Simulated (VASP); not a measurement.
# NaInTe2 (I4/mcm) in VASP: single point with r2SCAN

Aim: the single point of NaInTe2 with r2SCAN.

Everything below comes from runs of VASP 6.6.1. Logs are shortened: lines on timing, memory, paths and dates and some standing lists are left out, and cuts for length are marked.

### Step 1. The cell of the first run

The structure is tetragonal, space group I4/mcm (No. 140). Conventional cell: a = 8.514 Å, b = 8.514 Å, c = 7.057 Å, α = 90.00°, β = 90.00°, γ = 90.00°. Na (site symmetry 422) has 2 Na at 3.53 Å and 8 Te at 3.61 Å as nearest neighbours. Around In (site symmetry -42m) lie 4 Te at 2.72 Å. Te (site symmetry m2m) is surrounded by 2 In at 2.72 Å.

The cell comes from a database or a generator and needn't be the stable form of this composition.

### Step 2. Single point, r2SCAN (Al replaced by In, lengths x 1.022, strained and moved within the space group)

POSCAR

```
NaInTe2
1.0
   -4.2568223928      4.2568223928      3.5285898018
    4.2568223928     -4.2568223928      3.5285898018
    4.2568223928      4.2568223928     -3.5285898018
Na In Te
2 2 4
Direct
    0.7500000000      0.7500000000      0.0000000000
    0.2500000000      0.2500000000      0.0000000000
    0.2500000000      0.7500000000      0.5000000000
    0.7500000000      0.2500000000      0.5000000000
    0.1722588400      0.6722588400      0.8445176800
    0.6722588400      0.8277411600      0.5000000000
    0.3277411600      0.1722588400      0.5000000000
    0.8277411600      0.3277411600      0.1554823200
```

INCAR.step1

```
SYSTEM = NaInTe2
PREC = Accurate
ENCUT = 520
ISMEAR = 0
SIGMA = 0.1
LREAL = .FALSE.
LASPH = .TRUE.
NELM = 100
NBANDS = 42
GGA = PE
ALGO = Normal
EDIFF = 1E-4
LWAVE = .TRUE.
LCHARG = .FALSE.
```

INCAR.step2

```
SYSTEM = NaInTe2
PREC = Accurate
ENCUT = 520
EDIFF = 1E-7
ISMEAR = 0
SIGMA = 0.1
LREAL = .FALSE.
LASPH = .TRUE.
NELM = 100
ALGO = Normal
ISIF = 2
LWAVE = .FALSE.
LCHARG = .FALSE.
METAGGA = R2SCAN
LMIXTAU = .TRUE.
NBANDS = 42
ISTART = 1
```

KPOINTS

```
regular mesh
0
G
  4 4 4
  0 0 0
```

Potentials or basis: VASP PAW PBE potentials, release 64 (Na_pv, In_d, Te).

Started as:

```bash
$ cat potpaw_PBE.64/Na_pv/POTCAR potpaw_PBE.64/In_d/POTCAR potpaw_PBE.64/Te/POTCAR > POTCAR
$ cp INCAR.step1 INCAR
$ mpirun -np 1 vasp_std > vasp.out
$ cp INCAR.step2 INCAR
$ mpirun -np 1 vasp_std > vasp.out
```

OUTCAR:

```text
SYSTEM = NaInTe2
   PREC = Accurate
   ENCUT = 520
   EDIFF = 1E-7
   ISMEAR = 0
   LREAL = .FALSE.
   LASPH = .TRUE.
   NELM = 100
   ISIF = 2
   METAGGA = R2SCAN
   ISTART = 1

 ion  position               nearest neighbor table
   1  0.750  0.750  0.000-
   2  0.250  0.250  0.000-
   3  0.250  0.750  0.500-   6 2.72   7 2.72   8 2.72   5 2.72   4 3.53   4 3.53
   4  0.750  0.250  0.500-   6 2.72   7 2.72   5 2.72   8 2.72   3 3.53   3 3.53
   5  0.172  0.672  0.845-   4 2.72   3 2.72
   6  0.672  0.828  0.500-   3 2.72   4 2.72
   7  0.328  0.172  0.500-   3 2.72   4 2.72
   8  0.828  0.328  0.155-   3 2.72   4 2.72

  LATTYP: Found a body centered tetragonal cell.
 ALAT       =     8.5136447856
 C/A-ratio  =     0.8289257752

  Lattice vectors:

 A1 = (  -4.2568223928,   4.2568223928,   3.5285898018)
 A2 = (   4.2568223928,  -4.2568223928,   3.5285898018)
 A3 = (   4.2568223928,   4.2568223928,  -3.5285898018)

Analysis of symmetry for initial positions (statically):
=====================================================================
 Subroutine PRICEL returns:
 Original cell was already a primitive cell.

 Routine SETGRP: Setting up the symmetry group for a
 body centered tetragonal supercell.

 Subroutine GETGRP returns: Found 16 space group operations
 (whereof  8 operations were pure point group operations)
 out of a pool of 16 trial point group operations.

The static configuration has the point symmetry C_4h.
 The point group associated with its full space group is D_4h.

Analysis of symmetry for dynamics (positions and initial velocities):
=====================================================================
 Subroutine PRICEL returns:
 Original cell was already a primitive cell.

 Routine SETGRP: Setting up the symmetry group for a
 body centered tetragonal supercell.

 Subroutine GETGRP returns: Found 16 space group operations
 (whereof  8 operations were pure point group operations)
 out of a pool of 16 trial point group operations.

The dynamic configuration has the point symmetry C_4h.
 The point group associated with its full space group is D_4h.

 Subroutine INISYM returns: Found 16 space group operations
 (whereof  8 operations are pure point group operations),
 and found     1 'primitive' translations

----------------------------------------------------------------------------------------

                                     Primitive cell

  volume of cell :     255.7598

  direct lattice vectors                    reciprocal lattice vectors
    -4.256822393  4.256822393  3.528589802     0.000000000  0.117458506  0.141699667
     4.256822393 -4.256822393  3.528589802     0.117458506  0.000000000  0.141699667
     4.256822393  4.256822393 -3.528589802     0.117458506  0.117458506  0.000000000

  length of vectors
     6.977966735  6.977966735  6.977966735     0.184052428  0.184052428  0.166111413

  position of ions in fractional coordinates (direct lattice)
     0.750000000  0.750000000  0.000000000
     0.250000000  0.250000000  0.000000000
     0.250000000  0.750000000  0.500000000
     0.750000000  0.250000000  0.500000000
     0.172258840  0.672258840  0.844517680
     0.672258840  0.827741160  0.500000000
     0.327741160  0.172258840  0.500000000
     0.827741160  0.327741160  0.155482320

  ion indices of the primitive-cell ions
   primitive index   ion index
                 1           1
                 2           2
                 3           3
                 4           4
                 5           5
                 6           6
                 7           7
                 8           8

----------------------------------------------------------------------------------------

 KPOINTS: regular mesh

Automatic generation of k-mesh.
 Grid dimensions read from file:
 generate k-points for:    4    4    4

 Generating k-lattice:

  Cartesian coordinates                     Fractional coordinates (reciprocal lattice)
     0.000000000  0.029364627  0.035424917     0.250000000  0.000000000 -0.000000000
     0.029364627  0.000000000  0.035424917     0.000000000  0.250000000 -0.000000000
     0.029364627  0.029364627  0.000000000     0.000000000  0.000000000  0.250000000

  Length of vectors
     0.046013107  0.046013107  0.041527853

  Shift w.r.t. Gamma in fractional coordinates (k-lattice)
     0.000000000  0.000000000  0.000000000

 Subroutine IBZKPT returns following result:
 ===========================================

 Found     13 irreducible k-points:

 Following reciprocal coordinates:
            Coordinates               Weight
  0.000000  0.000000  0.000000      1.000000
  0.250000  0.000000  0.000000      8.000000
  0.500000  0.000000  0.000000      4.000000
  0.250000  0.250000  0.000000      8.000000
  0.500000  0.250000  0.000000     16.000000
 -0.250000  0.250000  0.000000      4.000000
  0.500000  0.500000  0.000000      2.000000
  0.250000  0.250000  0.250000      2.000000
 -0.250000  0.250000  0.250000      4.000000
  0.500000  0.500000  0.250000      4.000000
 -0.250000  0.500000  0.250000      8.000000
 -0.250000 -0.250000  0.250000      2.000000
  0.500000  0.500000  0.500000      1.000000
   k-points           NKPTS =     13   k-points in BZ     NKDIM =     13   number of bands    NBANDS=     42
   number of dos      NEDOS =    301   number of ions     NIONS =      8
   total plane-waves  NPLWV = 157464
   dimension x,y,z NGX =    54 NGY =   54 NGZ =   54
   dimension x,y,z NGXF=   108 NGYF=  108 NGZF=  108
   ions per type =               2   2   4
   NGX,Y,Z   is equivalent  to a cutoff of  12.87, 12.87, 12.87 a.u.
   NGXF,Y,Z  is equivalent  to a cutoff of  25.73, 25.73, 25.73 a.u.
 SYSTEM =  NaInTe2
   PREC   = accura    normal or accurate (medium, high low for compatibility)
   ISTART =      1    job   : 0-new  1-cont  2-samecut
   ICHARG =      0    charge: 1-file 2-atom 10-const
   ISPIN  =      1    spin polarized calculation?
   LNONCOLLINEAR =      F non collinear calculations
   LSORBIT =      F    spin-orbit coupling
   LASPH  =      T    aspherical Exc in radial PAW
   ENCUT  =  520.0 eV  38.22 Ry    6.18 a.u.  12.97 12.97 12.97*2*pi/ulx,y,z
   NELM   =    100;   NELMIN=  2; NELMDL=  0     # of ELM steps
   EDIFF  = 0.1E-06   stopping-criterion for ELM
   LREAL  =      F    real-space projection
   EDIFFG = 0.1E-05   stopping-criterion for IOM
   NSW    =      0    number of steps for IOM
   IBRION =     -1    ionic relax: 0-MD 1-quasi-New 2-CG
   NFREE  =      0    steps in history (QN), initial steepest desc. (CG)
   ISIF   =      2    stress and relaxation
   ISYM   =      2    0-nonsym 1-usesym 2-fastsym
   POTIM  = 0.5000    time-step for ionic-motion
   TEBEG  =    0.0;   TEEND  =   0.0 temperature during run
   PSTRESS=    0.0 pullay stress
   NELECT =      64.0000    total number of electrons
   NUPDOWN=      -1.0000    fix difference up-down
   EMIN   =  10.00;   EMAX   =-10.00  energy-range for DOS
   EFERMI =   0.00;   METHOD = LEGACY
   ISMEAR =     0;   SIGMA  =   0.10  broadening in eV -4-tet -1-fermi 0-gaus
   EFERMI_NEDOS =   21; number of points for ismear=-14 and -15
   IALGO  =     38    algorithm
   IMIX   =      4    mixing-type and parameters
     AMIX     =   0.40;   BMIX     =  1.00
     AMIX_MAG =   1.60;   BMIX_MAG =  1.00
  volume/ion in A,a.u.               =      31.97       215.74
  Fermi-wavevector in a.u.,A,eV,Ry     =   1.031630  1.949499 14.480150  1.064261
  Thomas-Fermi vector in A             =   2.165788
   LORBIT       =      0    0 simple, 1 ext, 2 COOP (PROOUT), +10 PAW based schemes
   METAGGA = R2SCAN    functional components
   LHFCALC =     F    Hartree Fock is set to
   AEXX    =    0.0000 exact exchange contribution
   IVDW    =     0    specifies the selected vdW correction
   LEPSILON=     F    determine dielectric tensor
   LRPA    =     F    only Hartree local field effects (RPA)
 non-spin polarized calculation
 Gauss-broadening in eV      SIGMA  =   0.10
  energy-cutoff  :      520.00
  volume of cell :      255.76
 maximum number of plane-waves:      6942
 NGX is ok and might be reduce to    54
   NGX = 25   NGY = 25   NGZ = 25

 number of electron      64.0000010 magnetization

 Free energy of the ion-electron system (eV)
  ---------------------------------------------------
  ext. energy  EPLUGINS =         0.00000000
  ---------------------------------------------------
  free energy    TOTEN  =      -159.54096728 eV

  energy without entropy =     -159.54096728  energy(sigma->0) =     -159.54096728

 E-fermi :   4.1764     XC(G=0):  -8.9509

 val. band max:        3.7129401494   @ k =  -0.2500   0.2500   0.0000
 cond. band min:       5.1087311438   @ k =   0.5000   0.5000   0.5000
 fundamental gap:      1.3957909944
 Fermi energy:         4.1763548733

 k-point     1 :       0.0000    0.0000    0.0000
  band No.  band energies     occupation
      1     -21.4988      2.00000
      2     -21.4707      2.00000
      3     -21.4562      2.00000
      4     -21.4561      2.00000
      5     -21.4532      2.00000
      6     -21.4531      2.00000
[... 34 lines left out ...]
     41       9.9853      0.00000
     42      10.7113      0.00000

 k-point     2 :       0.2500    0.0000    0.0000
  band No.  band energies     occupation
      1     -21.4947      2.00000
      2     -21.4748      2.00000
      3     -21.4558      2.00000
      4     -21.4556      2.00000
      5     -21.4536      2.00000
      6     -21.4535      2.00000
[... 34 lines left out ...]
     41       9.6962      0.00000
     42      10.1631      0.00000

 k-point     3 :       0.5000    0.0000    0.0000
  band No.  band energies     occupation
      1     -21.4848      2.00000
      2     -21.4848      2.00000
      3     -21.4547      2.00000
      4     -21.4547      2.00000
      5     -21.4546      2.00000
      6     -21.4546      2.00000
[... 402 lines left out ...]
      4     -21.4547      2.00000
      5     -21.4546      2.00000
      6     -21.4545      2.00000
[... 34 lines left out ...]
     41       8.8730      0.00000
     42       9.5465      0.00000

 k-point    13 :       0.5000    0.5000    0.5000
  band No.  band energies     occupation
      1     -21.4988      2.00000
      2     -21.4707      2.00000
      3     -21.4563      2.00000
      4     -21.4562      2.00000
      5     -21.4531      2.00000
      6     -21.4530      2.00000
[... 34 lines left out ...]
     41       9.1800      0.00000
     42       9.2040      0.00000

------------------------ aborting loop because EDIFF is reached ----------------------------------------

  FORCE on cell =-STRESS in cart. coord.  units (eV):
  Direction    XX          YY          ZZ          XY          YZ          ZX
  --------------------------------------------------------------------------------------
  -------------------------------------------------------------------------------------
  Total        3.3996042      3.3996042      7.4022110      0.0000000     -0.0000000      0.0000000
  in kB       21.2964256     21.2964256     46.3702902      0.0000000     -0.0000000      0.0000000
  external PRESSURE =      29.6543805 kB  Pullay stress =       0.0000000 kB

 VOLUME and BASIS-vectors are now :
 -----------------------------------------------------------------------------
  energy-cutoff  :      520.00
  volume of cell :      255.76
      direct lattice vectors                 reciprocal lattice vectors
    -4.256822393  4.256822393  3.528589802     0.000000000  0.117458506  0.141699667
     4.256822393 -4.256822393  3.528589802     0.117458506  0.000000000  0.141699667
     4.256822393  4.256822393 -3.528589802     0.117458506  0.117458506  0.000000000

 POSITION                                       TOTAL-FORCE (eV/Angst)
 -----------------------------------------------------------------------------------
      0.00000      0.00000      5.29288         0.000000      0.000000      0.000000
      0.00000      0.00000      1.76429        -0.000000      0.000000      0.000000
      4.25682      0.00000      1.76429         0.000000      0.000000      0.000000
      0.00000      4.25682      1.76429         0.000000      0.000000      0.000000
      5.72337      1.46655     -0.00000         0.871919      0.871919      0.000000
      2.79027      1.46655      3.52859        -0.871919      0.871919      0.000000
      1.46655      2.79027      0.00000         0.871919     -0.871919      0.000000
     -1.46655      2.79027      3.52859        -0.871919     -0.871919     -0.000000
 -----------------------------------------------------------------------------------
    total drift:                               -0.000000     -0.000000      0.000000

  FREE ENERGIE OF THE ION-ELECTRON SYSTEM (eV)
  ---------------------------------------------------
  free  energy   TOTEN  =      -159.5409672754 eV

  energy  without entropy=     -159.5409672754  energy(sigma->0) =     -159.54096728
```

Wall time 19 min (1 thread of Intel Xeon Platinum 8488C (Sapphire Rapids), shared host); peak memory 0.47 GiB.

What came out:

| Property | Result |
| --- | --- |
| Free energy | -159.5410 eV |
| Pressure | 3.0 GPa |
| Largest force | 1.233 eV/Å |
| Band gap on the k mesh | 1.40 eV, indirect (least direct gap 1.60 eV) |

Forces in eV/Å, atoms in the order of the input:
```
Na   0.000  0.000  0.000
Na   0.000  0.000  0.000
In   0.000  0.000  0.000
In   0.000  0.000  0.000
Te   0.872  0.872  0.000
Te  -0.872  0.872  0.000
Te   0.872 -0.872  0.000
Te  -0.872 -0.872  0.000
```

Stress tensor (GPa, compression positive):
```
2.13 0.00 0.00
0.00 2.13 0.00
0.00 0.00 4.64
```

Caveat: the PAW data sets were made with another functional, which shifts forces and pressure a little; spin-orbit coupling is left out, which moves the levels of the heavy elements.
